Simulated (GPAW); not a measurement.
# BaO (Fm-3m) in GPAW: single point with PBE

Aim: the single point of BaO with PBE.

Program: GPAW 26.7.0. These are calculated values, not measurements. Logs are shortened: lines on timing, memory, paths and dates and some standing lists are left out, and cuts for length are marked. The log counts tension as positive stress, the text compression.

## Step 1: Starting point

Symmetry: Fm-3m, No. 225, cubic system. Conventional cell: a = 5.500 Å, b = 5.500 Å, c = 5.500 Å, α = 90.00°, β = 90.00°, γ = 90.00°. Ba (site symmetry m-3m) has 6 O at 2.75 Å as nearest neighbours. O (site symmetry m-3m) is surrounded by 6 Ba at 2.75 Å.

## Step 2: Single point, PBE

Input file run.py:

```python
from ase import Atoms
from ase.dft.bandgap import bandgap
from ase.io import write
from ase.units import GPa
from gpaw import GPAW, PW

atoms = Atoms(['Ba', 'O'],
              cell=[[0.0, 2.75, 2.75],
                    [2.75, 0.0, 2.75],
                    [2.75, 2.75, 0.0]],
              scaled_positions=[[0.0, 0.0, 0.0],
                                [0.5, 0.5, 0.5]],
              pbc=True)

calc = GPAW(mode=PW(600),
            xc='PBE',
            kpts={'size': (7, 7, 7), 'gamma': True},
            occupations={'name': 'fermi-dirac', 'width': 0.05},
            nbands=16,
            maxiter=120,
            txt='gpaw.txt')
atoms.calc = calc
energy = atoms.get_potential_energy()
forces = atoms.get_forces()
stress = atoms.get_stress()
calc.write('gs.gpw')
write('result.traj', atoms)
print(f'Energy: {energy:.6f} eV')
print('Forces (eV/A):')
print(forces.round(4))
print('Stress (GPa):', (stress / GPa).round(3))
print('Fermi level:', round(calc.get_fermi_level(), 4), 'eV')
print(f'Gap: {bandgap(calc)[0]:.4f} eV, direct: {bandgap(calc, direct=True)[0]:.4f} eV')
```

Potentials or basis: GPAW PAW data sets (gpaw-data 1.2.1), pw.

Launch:

```sh
> OMP_NUM_THREADS=1 python run.py
```

gpaw.txt:

```text
__  _  _
 | _ |_)|_||  |
 |__||  | ||/\| - 26.7.0

Input parameters:
  mode=PW(ecut=600.0),
  kpts=MonkhorstPack(size=(7, 7, 7), gamma=True),
  maxiter=120,
  nbands=16,
  occupations=Occupations(name='fermi-dirac', width=0.05),
  xc=XC(name='PBE')

Diagonalizing LCAO Hamiltonian
Converting LCAO to pw mode

                O

       Ba

Atoms  # Å, Bohr magnetons
|   | symbol |        x |        y |        z |    initial magnetic moments |
|---|--------|----------|----------|----------|-----------------------------|
| 0 |     Ba | 0.000000 | 0.000000 | 0.000000 | ( 0.0000,  0.0000,  0.0000) |
| 1 |      O | 2.750000 | 2.750000 | 2.750000 | ( 0.0000,  0.0000,  0.0000) |

Unit cell  # Å
| periodic |        x |        y |        z |  lengths |    angles |
|----------|----------|----------|----------|----------|-----------|
|      yes | 0.000000 | 2.750000 | 2.750000 | 3.889087 | 60.000000 |
|      yes | 2.750000 | 0.000000 | 2.750000 | 3.889087 | 60.000000 |
|      yes | 2.750000 | 2.750000 | 0.000000 | 3.889087 | 60.000000 |

Number of symmetries: 48
Symmetry operations  # r_c * U_cc + t_c -> r_c
|    | kind |            matrix            |
|----|------|------------------------------|
|  0 |  σ   |  1, 0, 0,  1, 0,-1,  1,-1, 0 |
|  1 |  C2  |  1, 0, 0,  1,-1, 0,  1, 0,-1 |
|  2 |  E   |  1, 0, 0,  0, 1, 0,  0, 0, 1 |
|  3 |  σ   |  1, 0, 0,  0, 0, 1,  0, 1, 0 |
|  4 |  C4  |  1, 0,-1,  1, 0, 0,  1,-1, 0 |
|  5 |  S6  |  1, 0,-1,  1,-1, 0,  1, 0, 0 |
|  6 |  σ   |  1, 0,-1,  0, 1,-1,  0, 0,-1 |
|  7 |  C3  |  1, 0,-1,  0, 0,-1,  0, 1,-1 |
|  8 |  S6  |  1,-1, 0,  1, 0, 0,  1, 0,-1 |
|  9 |  C4  |  1,-1, 0,  1, 0,-1,  1, 0, 0 |
| 10 |  C3  |  1,-1, 0,  0,-1, 1,  0,-1, 0 |
| 11 |  σ   |  1,-1, 0,  0,-1, 0,  0,-1, 1 |
| 12 |  σ   |  0, 1, 0,  1, 0, 0,  0, 0, 1 |
| 13 |  C4  |  0, 1, 0,  0, 1,-1, -1, 1, 0 |
| 14 |  C3  |  0, 1, 0,  0, 0, 1,  1, 0, 0 |
| 15 |  S6  |  0, 1, 0, -1, 1, 0,  0, 1,-1 |
| 16 |  C2  |  0, 1,-1,  1, 0,-1,  0, 0,-1 |
| 17 |  σ   |  0, 1,-1,  0, 1, 0, -1, 1, 0 |
| 18 |  S4  |  0, 1,-1,  0, 0,-1,  1, 0,-1 |
| 19 |  C4  |  0, 1,-1, -1, 1, 0,  0, 1, 0 |
| 20 |  C3  |  0, 0, 1,  1, 0, 0,  0, 1, 0 |
| 21 |  σ   |  0, 0, 1,  0, 1, 0,  1, 0, 0 |
| 22 |  S6  |  0, 0, 1,  0,-1, 1, -1, 0, 1 |
| 23 |  C4  |  0, 0, 1, -1, 0, 1,  0,-1, 1 |
| 24 |  S4  |  0, 0,-1,  1, 0,-1,  0, 1,-1 |
| 25 |  C3  |  0, 0,-1,  0, 1,-1,  1, 0,-1 |
| 26 |  C2  |  0, 0,-1,  0,-1, 0, -1, 0, 0 |
| 27 |  S6  |  0, 0,-1, -1, 0, 0,  0,-1, 0 |
| 28 |  S4  |  0,-1, 1,  1,-1, 0,  0,-1, 0 |
| 29 |  C4  |  0,-1, 1,  0, 0, 1, -1, 0, 1 |
| 30 |  C2  |  0,-1, 1,  0,-1, 0,  1,-1, 0 |
| 31 |  σ   |  0,-1, 1, -1, 0, 1,  0, 0, 1 |
| 32 |  C3  |  0,-1, 0,  1,-1, 0,  0,-1, 1 |
| 33 |  S6  |  0,-1, 0,  0, 0,-1, -1, 0, 0 |
| 34 |  S4  |  0,-1, 0,  0,-1, 1,  1,-1, 0 |
| 35 |  C2  |  0,-1, 0, -1, 0, 0,  0, 0,-1 |
| 36 |  C2  | -1, 1, 0,  0, 1, 0,  0, 1,-1 |
| 37 |  S6  | -1, 1, 0,  0, 1,-1,  0, 1, 0 |
| 38 |  S4  | -1, 1, 0, -1, 0, 1, -1, 0, 0 |
| 39 |  C3  | -1, 1, 0, -1, 0, 0, -1, 0, 1 |
| 40 |  S6  | -1, 0, 1,  0, 0, 1,  0,-1, 1 |
| 41 |  C2  | -1, 0, 1,  0,-1, 1,  0, 0, 1 |
| 42 |  C3  | -1, 0, 1, -1, 1, 0, -1, 0, 0 |
| 43 |  S4  | -1, 0, 1, -1, 0, 0, -1, 1, 0 |
[... 67 lines left out ...]
    |------|--------|-------------|----------|
    |   5s |  2.000 |     -33.644 |    1.164 |
    |   6s |  2.000 |      -3.229 |    1.164 |
    |   5p |  6.000 |     -18.744 |    1.164 |
    |    p |        |       0.000 |    1.164 |
    |    d |        |       0.000 |    1.164 |
    |    d |        |      27.211 |    1.164 |

    Using partial waves for Ba as LCAO basis

  O:
    name:    Oxygen
    Z:       8.0
    valence: 6
    core:    2
    charge:  0.0  # [|e|]
    compensation charges:
      type: gauss
      rc: 0.21  # [Å]
      lmax: 2
    cutoffs:
      filter: 1.17  # [Å]
      core: 0.83  # [Å]
    projectors
    | kind |    occ | energy [eV] | rcut [Å] |
    |------|--------|-------------|----------|
    |   2s |  2.000 |     -23.961 |    0.688 |
    |   2p |  4.000 |      -9.029 |    0.598 |
    |    s |        |       3.251 |    0.688 |
    |    p |        |      18.182 |    0.598 |
    |    d |        |       0.000 |    0.619 |

    Using partial waves for O as LCAO basis

Reference energy: -223318.694812  # eV

eigensolver:
  PPCG
  Converge bands: occupied
  niter=2

density mixing:
  MSR1-Mixer
  Pratt-step length: 0.05
  Maximum mixing coefficient: 0.75
  Old densities: 10
  SVD Regularization: 0.005
  Good broyden scale: 1.0
  Trust region scale: 1.0
  Backstep threshold: 4.0
  History deletion threshold: 6.0
  Fourier metric: weight=20.0, sigma=0.015

occupation numbers:
  Fermi-Dirac:
    width: 0.0500  # eV

poisson solver:
  ecut: 4800.0  # eV

xc functional:
  name: PBE with 2 nearest neighbor stencil

convergence criteria:
- Maximum [total energy] change in last 3 cyles: 0.0005 eV / valence electron
- Maximum integral of absolute [dens]ity change: 0.0001 electrons / valence electron
- Maximum integral of absolute [eigenst]ate change: 4e-08 eV^2 / valence electron
maximum number of iterations: 120

SCF iterations
|iter     | |      energy | eigst |  dens |
|---------|-|-------------|-------|-------|
|iter:   1| |  -13.750328 | +0.30 |       |
|iter:   2| |  -13.174370 | -2.01 | -0.89 |
|iter:   3| |  -11.950505 | -1.32 | -0.95 |
|iter:   4| |  -11.912165 | -2.35 | -1.39 |
|iter:   5| |  -11.914227 | -3.11 | -1.62 |
|iter:   6| |  -11.913294c| -4.22 | -2.37 |
|iter:   7| |  -11.913484c| -4.68 | -2.78 |
|iter:   8| |  -11.913483c| -6.47 | -3.44 |
|iter:   9| |  -11.913484c| -7.28 | -4.08c|
|iter:  10| |  -11.913484c| -7.90c| -4.86c|

Converged in 10 steps
Energy contributions relative to reference atoms: (reference = -223318.694812)

Energy contributions:
  Kinetic:          16.066698
  Coulomb:         -13.161378
  Zero:              0.096915
  External:          0.000000
  Xc:              -14.915719
  Entropy:          -0.000000
  Spinorbit:         0.000000
  ----------------------------
  Free energy:     -11.913484
  Extrapolated:    -11.913484

dipole moment: (-33.283468, -33.283468, -33.283468)  # |e|*Ang

Fermi level: 8.343
Eigenvalues  # (at kpt = [0.000, 0.000, 0.000])
| band index |      eig [eV] | occ [0-2] |
|------------|---------------|-----------|
|          0 |       -18.489 |     2.000 |
|          1 |        -7.671 |     2.000 |
|          2 |        -2.991 |     2.000 |
|          3 |        -2.991 |     2.000 |
|          4 |        -2.991 |     2.000 |
|          5 |         6.953 |     2.000 |
[... 8 lines left out ...]
|         14 |        17.079 |     0.000 |
|         15 |        26.002 |     0.000 |

Gap: 2.064 eV
Transition (v -> c):
  (s=0, k=15, n=7, [0.43, 0.43, -0.14]) -> (s=0, k=16, n=8, [0.43, 0.43, 0.00])
Direct/indirect transitions are different
Direct gap: 2.241 eV
Transition at: (s=0, k=16, n=7, [0.43, 0.43, 0.00])

Forces  # eV/Ang
|       x |       y |       z |
|---------|---------|---------|
| 0.00000 | 0.00000 | 0.00000 |  # Ba   0
| 0.00000 | 0.00000 | 0.00000 |  # O    1

Stress tensor  # eV/Ang^3
|         x |         y |         z |
|-----------|-----------|-----------|
| -0.013066 |  0.000000 |  0.000000 |
|  0.000000 | -0.013066 | -0.000000 |
|  0.000000 | -0.000000 | -0.013066 |

# Writing to gs.gpw (mode='')
```

stdout:

```text
Energy: -11.913484 eV
Forces (eV/A):
[[0. 0. 0.]
 [0. 0. 0.]]
Stress (GPa): [-2.093 -2.093 -2.093 -0.     0.     0.   ]
Fermi level: 8.3432 eV
Gap: 2.0636 eV, direct: 2.2408 eV
```

Wall time 4.8 s (1 thread of AMD EPYC 9R45 (Zen 5), shared host); peak memory 0.15 GiB.

What came out:

```
Free energy            : -11.9135 eV
Pressure               : 2.1 GPa
Band gap on the k mesh : 2.06 eV, indirect (least direct gap 2.24 eV)
```

Levels at points of the mesh, in eV from the valence-band top:
```tsv
k point	band 5	band 6	band 7	band 8	band 9	band 10	band 11	band 12
(0.00, 0.00, 0.00)	-10.32	-0.38	-0.38	-0.38	3.71	4.74	4.74	4.74
```

Caveat: the cutoff is short for stress and forces, so pressures can be off by a GPa or more; spin-orbit coupling is left out, which moves the levels of the heavy elements; an odd mesh through Γ misses points on the zone boundary, where band edges often lie.
